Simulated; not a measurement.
Runs of the program on SnTe. Symmetry: F-43m, No. 216, cubic system. The conventional cell has a = 7.222 Å, b = 7.222 Å, c = 7.222 Å, α = 90.00°, β = 90.00°, γ = 90.00°. Te (site symmetry -43m) has 4 Sn at 3.13 Å as nearest neighbours. Sn (site symmetry -43m) is surrounded by 4 Te at 3.13 Å. Measurements of this composition are mostly on another form, of space group No. 225.

```csv
task,level,potentials or basis,k mesh,cutoff (eV),smearing,basis error allowed,mesh quality,gap on the mesh (eV),pressure (GPa),V0 of scaled cells (Å³/atom),B0 (GPa)
band structure,PBEsol,"all-electron LAPW, scalar-relativistic",7 × 7 × 7,189,fermi-dirac 0.05 eV,0.001 eV/atom,not flagged,(a),-1.4,-,-
single point,PBE,"all-electron LAPW, scalar-relativistic",4 × 4 × 4,189,fermi-dirac 0.03 eV,0.001 eV/atom,not flagged,0.10,-0.2,-,-
band structure,PBE,"all-electron LAPW, scalar-relativistic",7 × 7 × 7,189,fermi-dirac 0.05 eV,0.001 eV/atom,not flagged,0.33,0.0,-,-
single point,PBE,all-electron PAW datasets made for the crystal,4 × 4 × 4,240,fermi-dirac 0.05 eV,-,coarse,-,-0.3,-,-
equation of state,PBEsol,"all-electron LAPW, scalar-relativistic",7 × 7 × 7,-,fermi-dirac 0.05 eV,0.001 eV/atom,not flagged,-,-,(b),26
band structure,r2SCAN,"all-electron LAPW, scalar-relativistic",7 × 7 × 7,189,fermi-dirac 0.05 eV,0.001 eV/atom,not flagged,0.40,-0.6,-,-
single point,HSE06,all-electron PAW datasets made for the crystal,4 × 4 × 4,270,fermi-dirac 0.05 eV,-,not flagged,0.38,-0.6,-,-
equation of state,r2SCAN,"all-electron LAPW, scalar-relativistic",7 × 7 × 7,-,fermi-dirac 0.05 eV,0.001 eV/atom,not flagged,-,-,46.03,26
```

Alike in all rows: no spin polarisation; cell as given.

Problem. Fill in the values left out.

Solution. (a) 0.29; (b) 44.44.

Caveats: some runs use coarse meshes; spin-orbit coupling is left out, which moves the levels of the heavy elements (some runs); the mesh misses the band edges, which the band path finds closer together (some runs).

A k mesh can miss the band edges, and the runs leave out spin-orbit coupling on Sn, Te.

The runs don't all hold the same shells in valence.

Wall times with 2 atoms in the input: PBE single point (2 runs), 5.1 to 5.8 s each; PBEsol band structure, 15 s; PBE band structure, 18 s; r2SCAN band structure, 24 s; PBEsol equation of state, 72 s; HSE06 single point, 72 s; r2SCAN equation of state, 1.7 min. They ran on one thread of Intel Xeon Platinum 8375C (Ice Lake). This isn't a like-for-like benchmark. The hosts were shared with other jobs. The program was a development build.
